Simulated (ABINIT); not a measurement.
PbO (Litharge): relaxation of cell and atoms with PBE+D3

Crystal: PbO (Litharge).

```
Pb O
1.0
     3.99000    0.00000    0.00000
     0.00000    3.99000    0.00000
     0.00000    0.00000    5.01000
Pb O
2 2
Direct
  0.50000 0.00000 0.76000
  0.00000 0.50000 0.24000
  0.50000 0.50000 0.00000
  0.00000 0.00000 0.00000
```

| Property | Result |
| --- | --- |
| Program | ABINIT 10.8.3 (patched build) |
| Task | relaxation of cell and atoms |
| Functional | PBE |
| Dispersion | D3 |
| Potentials or basis | unnamed-code PAW PBE default generated set, frozen core |
| Cutoff | 435 eV |
| k mesh | 4 × 4 × 3 |
| Occupations | fermi-dirac, width 0.05 eV |
| Spin | no spin polarisation |
| Cutoff smearing ecutsm (Ha) | 0.5 |
| Optimiser | LBFGS |
| Force threshold (eV/Å) | 0.01 |
| Dispersion computed by | simple-dftd3 1.7.0 |
| Fine-grid cutoff | 870.764 eV |

```json
{
  "Relaxed volume": "20.97 Å³/atom",
  "Relaxed cell": "a = 4.045 Å, b = 4.045 Å, c = 5.125 Å, α = 90.00°, β = 90.00°, γ = 90.00°",
  "Space group after relaxing (to 0.05 Å)": "P4/nmm (No. 129)",
  "Energy gained by relaxing": "4.6 meV/atom",
  "Ionic steps": "14",
  "Pressure after relaxing": "0.0 GPa",
  "Band gap on the k mesh": "1.41 eV, indirect (least direct gap 2.25 eV)",
  "Dispersion energy per atom": "-0.139 eV"
}
```

Step by step:
```
step  energy change (eV)  largest force (eV/Å)  pressure (GPa)  volume (Å³)
   1              0.0000                0.0012            1.68        79.76
   2             -0.0020                0.0276            1.49        79.94
   3             -0.0121                0.2125           -0.05        81.67
   4             -0.0138                0.2005           -0.20        82.04
   5             -0.0167                0.0884           -0.25        82.81
   6             -0.0174                0.0253           -0.06        82.83
   7             -0.0174                0.0027            0.05        82.77
   8             -0.0174                0.0021            0.08        82.75
   9             -0.0177                0.0162            0.17        82.72
  10             -0.0177                0.0299            0.26        82.77
  11             -0.0180                0.0404            0.31        83.03
  12             -0.0184                0.0319            0.23        83.46
  13             -0.0184                0.0117            0.08        83.78
  14             -0.0185                0.0011            0.01        83.88
```

Final structure:
```cif
data_structure
_symmetry_space_group_name_H-M 'P 1'
_symmetry_Int_Tables_number 1
_cell_length_a 4.0455
_cell_length_b 4.0455
_cell_length_c 5.1253
_cell_angle_alpha 90.000
_cell_angle_beta 90.000
_cell_angle_gamma 90.000
_cell_volume 83.88
loop_
_atom_site_label
_atom_site_type_symbol
_atom_site_fract_x
_atom_site_fract_y
_atom_site_fract_z
_atom_site_occupancy
Pb1 Pb 0.50000 0.00000 0.76860 1
Pb2 Pb 0.00000 0.50000 0.23140 1
O1 O 0.50000 0.50000 0.00000 1
O2 O 0.00000 0.00000 0.00000 1
```

Levels at points of the mesh, in eV from the valence-band top:
| k point | band 17 | band 18 | band 19 | band 20 | band 21 | band 22 | band 23 | band 24 |
| --- | --- | --- | --- | --- | --- | --- | --- | --- |
| (0.00, 0.00, 0.00) | -1.51 | -1.50 | -1.50 | 0.00 | 2.25 | 5.31 | 5.67 | 5.67 |
| (0.50, 0.00, 0.00) | -2.78 | -2.78 | -1.44 | -1.44 | 3.35 | 3.35 | 6.32 | 6.36 |
| (0.50, 0.50, 0.00) | -1.54 | -1.54 | -0.89 | -0.89 | 1.41 | 1.41 | 5.31 | 5.31 |

Wall time 7.3 min on 1 thread of AMD EPYC 9R45 96-Core Processor (Zen 5) (shared host), peak memory 0.26 GiB.

Caveat: the log and the count of SCF iterations are those of the last ABINIT call alone; spin-orbit coupling is left out, which as a rule narrows the gap of such compounds by several tenths of an eV; an odd mesh through Γ misses points on the zone boundary, where band edges often lie; the atomic spheres overlap. Zero-point motion and thermal expansion aren't in these numbers.
